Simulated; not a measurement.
**V2O3 (R-3c): electronic structure**

Aim: bands, density of states, charges and moments of V2O3 (R-3c) at its relaxed cell.

Method: DFT PBE+U (U_eff = 3.2 eV on V 3d), scalar-relativistic, plane waves, PAW.

## Step 1: The starting structure

It takes space group R-3c (No. 167, trigonal). Conventional cell: a = 5.102 Å, b = 5.102 Å, c = 14.048 Å, α = 90.00°, β = 90.00°, γ = 120.00°. V (site symmetry 3) is surrounded by 6 O at 2.01 to 2.10 Å. Around O (site symmetry 2) lie 4 V at 2.01 to 2.10 Å.

As a file:

```
CELL_PARAMETERS angstrom
2.54996 1.47222 4.68230
-2.55163 1.47234 4.68307
-0.00073 -2.94595 4.68307
ATOMIC_POSITIONS crystal
V 0.35127 0.35123 0.35128
V 0.14873 0.14872 0.14877
V 0.64874 0.64878 0.64869
V 0.85126 0.85131 0.85122
O 0.55268 0.94731 0.24996
O 0.25000 0.55265 0.94735
O 0.94732 0.25004 0.55269
O 0.44733 0.05266 0.75000
O 0.75000 0.44731 0.05269
O 0.05267 0.75000 0.44734
```

The moments start at V 1.67, -1.67 μB.

## Step 2: A single point with the electronic structure

Contents of input.yaml:

```yaml
crystal:
  lattice:
    - [2.5499608459, 1.4722206798, 4.6822979261]
    - [-2.551633414, 1.4723415039, 4.6830730991]
    - [-0.0007316473, -2.9459499483, 4.6830730013]
  atoms:
    - { symbol: V, position: [0.3512709074, 0.3512267629, 0.3512802117], spin: 1.67 }
    - { symbol: V, position: [0.1487290832, 0.1487197924, 0.1487732442], spin: -1.67 }
    - { symbol: V, position: [0.6487449019, 0.6487832649, 0.648691315], spin: -1.67 }
    - { symbol: V, position: [0.8512551123, 0.8513086832, 0.85121672], spin: 1.67 }
    - { symbol: O, position: [0.5526813191, 0.9473099737, 0.2499639876] }
    - { symbol: O, position: [0.2500000034, 0.5526479629, 0.9473520321] }
    - { symbol: O, position: [0.9473186907, 0.250036004, 0.5526900252] }
    - { symbol: O, position: [0.4473282148, 0.052658888, 0.7500002154] }
    - { symbol: O, position: [0.7499999966, 0.4473088804, 0.0526911311] }
    - { symbol: O, position: [0.0526717707, 0.7499997879, 0.4473411174] }
basis:
  ecutwfc: 420
  ecutrho_ratio: 4
kpoints:
  mp_grid: { grid: [4, 4, 4] }
  band_path:
    path:
      - [[0.0, 0.0, 0.0], [-3.0e-08, -0.36627429, 0.36627424]]
      - [[-1.0e-08, 0.36627426, 0.63372572], [0.0, 0.5, 0.5], [0.0, 0.0, 0.0], [-0.5, 0.0, 0.0], [-0.50000002, -0.23257984, 0.23257981]]
      - [[-0.50000002, -0.76742019, -0.23257984], [-0.5, -0.5, -0.5], [0.0, 0.0, 0.0]]
      - [[-0.50000002, -0.50000002, -2.0e-08], [0.0, 0.0, 0.0], [-2.0e-08, -2.0e-08, 0.49999998]]
    npoints: 10
hamiltonian:
  xc: pbe
  hubbard: { sites: [{ species: V, l: d, u_eff: 3.25 }] }
scf:
  occupations: { method: gaussian, width: 0.05 }
  lower_state_search: "off"
  n_extra_bands: 35
output:
  forces: true
  stress: true
  eigenvalues: true
  populations: true
  hubbard: { sites: [{ species: V, l: d }] }
  dos: { projected: true, de: 0.02, nscf_kmesh: { grid: [6, 6, 6] } }
  bader: false
magnetization:
  spin_polarized: true
checkpoint:
  read: start.run
  write: ck
  compress: false
  write_wavefunctions: false
  write_every: 100000
```

The run starts from a saved state of the same cell, the folder start.run.

The run is started by

```bash
$ dft run input.yaml --threads 4 --pin off --max-ram 10240MiB --backend cpu --events-out ev --progress --plain --runs-dir out
```

Before running it: what results should come out? Wanted: pressure; gap; spin moments in spheres.

The runs gave:

| quantity | value |
| --- | --- |
| pressure | 0.01 GPa |
| gap | 1.64 eV on the path, direct |
| spin moments in spheres | V 1.52, -1.52 μB |

**Reading.** Only this one magnetic order is considered here. The valence top lies between Γ and C and the conduction bottom at Γ, 1.64 eV higher: a direct gap; the top 0.3 eV of the valence band is led by V 3d (67 % of the projected weight, then O 2p with 32 %), the lowest 0.3 eV of the conduction band by V 3d (91 % of the projected weight). Against the measured lattice constant a of V2O3, 4.9473 Å (powder; “Defect engineering on V2O3 cathode for long-cycling aqueous zinc metal batteries”, 2021, pmc:8617200), the calculated 5.102 Å is off by +3.1 %. The calculation is for 0 K without zero-point motion. Against the measured lattice constant c of V2O3, 13.999 Å (powder; “Defect engineering on V2O3 cathode for long-cycling aqueous zinc metal batteries”, 2021, pmc:8617200), the calculated 14.048 Å is off by +0.4 %. With a Hubbard U or exact exchange the result depends on the state in which the open shell ends, and a lower one can't be excluded.

**Sources of the measured values.**

**Q: Which phase do the values describe?**
A: They describe the rhombohedral $R\bar{3}c$ phase, a paramagnetic metal when undoped. On cooling it gives way to an antiferromagnetic insulator at $\approx 150$ K [10] or $\approx 155$ K [3], both figures quoted from earlier work. A static calculation on the corundum cell therefore treats a structure that is not the zero-kelvin ground state.

**Q: What are the cell dimensions?**
A: Joint neutron and X-ray refinement of a powder with about 5.7% vanadium vacancies gives $a = 4.9473 \pm 0.0001$ Å and $c = 13.9990 \pm 0.0005$ Å [7]. Epitaxial films on $\mathrm{Al_2O_3}$ (0001), grown at different oxygen flows, reach $c = 13.967$ Å at most [5]. In a film with 5% Cr, $c$ is 13.97 Å inside an electrically switched filament, longer than in the surrounding film, while $a$ is shorter [6]. Strain, doping and stoichiometry all differ here, so the spread in $c$ is no measure of experimental error.

**Q: Where are the Raman modes?**
A: For an 84 nm metallic film on R-plane sapphire at 300 K, the $A_{1g}$ line peaks at 236 cm$^{-1}$, but a Fano fit puts the bare frequency at 244 cm$^{-1}$ [8]. The fitted value is the better one to set beside a calculated phonon, because the asymmetry displaces the maximum. The same fit gives $E_g$ modes at 206 cm$^{-1}$ (very broad) and 295 cm$^{-1}$ [8].

Insulating Cr-doped crystals at room temperature have $A_{1g}$ at 245 cm$^{-1}$ with 2.5% Cr and 253 cm$^{-1}$ with 3.8% Cr, a difference put down to composition [6]. The 2.5% crystal also shows $E_g$ modes near 210 and 305 cm$^{-1}$ and a second $A_{1g}$ mode near 510 cm$^{-1}$ [6].

**Q: What is known of the electronic states?**
A: Photoemission from metallic crystals at 175 K places the lower Hubbard band 1.2 eV below $E_F$, as a peak in extracted bulk spectra [3], or at about 1.5 eV, as a shoulder in a soft X-ray spectrum [4]. The way the feature is read may account for part of the difference. The occupied part of the V $3d$ quasiparticle band, nearer $E_F$, is about 0.5 eV wide at one photon energy [4], and a parabola with $m^* = 3.5\,m_e$ describes the quasiparticle band of a film at 180 K [9].

Deeper down, at 200 K, a broad O $2p$ feature is centred near 6 eV at low photon energies and splits into three peaks with soft X-rays; a hard X-ray peak near 8 eV is assigned to V $4s$ with the help of $GW$ calculations [2]. The optical conductivity of a metallic polycrystalline film has a peak at 0.5 eV [12].

**Q: What are the resistivity and formation enthalpy?**
A: Room-temperature resistivity averages $450 \pm 150$ $\mu\Omega$ cm over unpatterned epitaxial films [10]; a relaxed 62 nm film gives 394 $\mu\Omega$ cm [11], within that range. The compiled standard formation enthalpy is $-1218.8 \pm 6.3$ kJ/mol [1].

Sources

[1] a printed reference work, on standard thermodynamic data of minerals and elements
[2] "Valence band electronic structure of V2O3: identification of V and O bands" (2009, arXiv:0903.4303)
[3] "Photoemission study of (V$_{1-x}$M$_x$)$_2$O$_3$ (M=Cr, Ti)" (2006, arXiv:cond-mat/0608380)
[4] "Soft X-ray angle-resolved photoemission with micro-positioning techniques for metallic V2O3" (2015, doi:10.1107/S1600577515003707)
[5] "Tuning metal-insulator transitions in epitaxial V$_2$O$_3$ thin films" (2018, arXiv:1801.07075)
[6] "Lattice contraction induced by resistive switching in chromium-doped V2O3: a hallmark of Mott physics" (2021, arXiv:2105.05093)
[7] "Defect engineering on V2O3 cathode for long-cycling aqueous zinc metal batteries" (2021, doi:10.1038/s41467-021-27203-w)
[8] "Terahertz displacive excitation of a coherent Raman-active phonon in V$_2$O$_3$" (2022, arXiv:2203.03656)
[9] "Imaging the itinerant-to-localized transmutation of electrons across the metal-to-insulator transition in V$_2$O$_3$" (2022, arXiv:2207.04287)
[10] "Mesoscopic electronic heterogeneities in the transport properties of V2O3 thin films" (2008, arXiv:0807.4370)
[11] "Confinement-Induced Isosymmetric Metal-Insulator Transition in Ultrathin Epitaxial V2O3 Films" (2023, arXiv:2312.04425)
[12] "Electrodynamics of the vanadium oxides VO2 and V2O3" (2008, arXiv:0803.2739)

From “Defect engineering on V2O3 cathode for long-cycling aqueous zinc metal batteries”, 2021, pmc:8617200, for a powder of V2O3: lattice constant a 4.9473 ± 0.0001 Å; lattice constant c 13.999 ± 0.0005 Å.

The run behind this (10 atoms in its input, 2 SCF iterations) took 68 s (wall time) on 4 threads of Intel Xeon Platinum 8259CL (Skylake/Cascade Lake), with a peak memory of 1.7 GiB. The host was shared with other jobs. The program was a development build.
